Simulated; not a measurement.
CuNi (Cmmm); free moments from the typed start.

```yaml
crystal:
  lattice:
    - [1.28715, -2.06125, 0.00000]
    - [1.28715, 2.06125, 0.00000]
    - [0.00000, 0.00000, 4.13315]
  atoms:
    - { symbol: Cu, position: [0.50000, 0.50000, 0.50000] }
    - { symbol: Ni, position: [0.00000, 0.00000, 0.00000] }
```

The reference geometry is a structure from the Materials Project; nothing is relaxed.

Settings: PBE, 13×13×7 k mesh, Fermi–Dirac smearing of 0.03 eV. PAW means the program on its default frozen-core files. Site moments are integrated in spheres about the atoms. Start moments (μB): Ni2 1.5.

The self-consistent cycle went as follows.

```tsv
iteration	Harris–Foulkes energy less the last (meV)	density residual (eV)	M (μB)	∫|m| (μB)
1	-5176.664	7.2e+01	0.1063	0.1623
2	-3251.894	1.4e+01	0.7993	0.8831
3	-151.496	5.7e-01	0.4277	0.5633
4	29.400	7.2e-02	0.4796	0.5858
5	47.646	6.5e-02	0.4178	0.5326
6	23.056	8.5e-02	0.4200	0.5288
7	18.110	2.0e-02	0.3715	0.4874
8	7.981	5.2e-02	0.3325	0.4489
9	-39.136	5.2e-01	0.3404	0.4476
10	5.932	5.5e-03	0.3083	0.4167
11	1.023	4.4e-05	0.2709	0.3536
12	0.459	8.0e-04	0.2621	0.3340
13	0.018	1.5e-05	0.2499	0.3039
14	0.005	3.0e-06	0.2468	0.2980
15	0.000	6.2e-07	0.2441	0.2936
16	0.000	2.3e-07	0.2439	0.2932
17	0.000	1.6e-08	0.2441	0.2936
18	0.000	6.7e-09	0.2441	0.2937
```

Site moments (μB): Cu1 -0.01, Ni2 0.27. Cell moment 0.24 μB.

The runs typed with the search for lower states off end where their start leads. These are results for the start and cell typed. The real compound can order otherwise, in a larger cell, or not at all, since semilocal functionals at zero temperature often overstate magnetism.

The run behind this (2 atoms in its input) took 24 s (wall time) on one thread of Arm Neoverse V1, with a peak memory of 0.44 GiB. The command was `dft run input.yaml --threads 1 --pin off --max-ram 3072MiB --backend cpu --events-out ev --progress --plain --runs-dir out`. The host was shared with other jobs. The program was a development build.
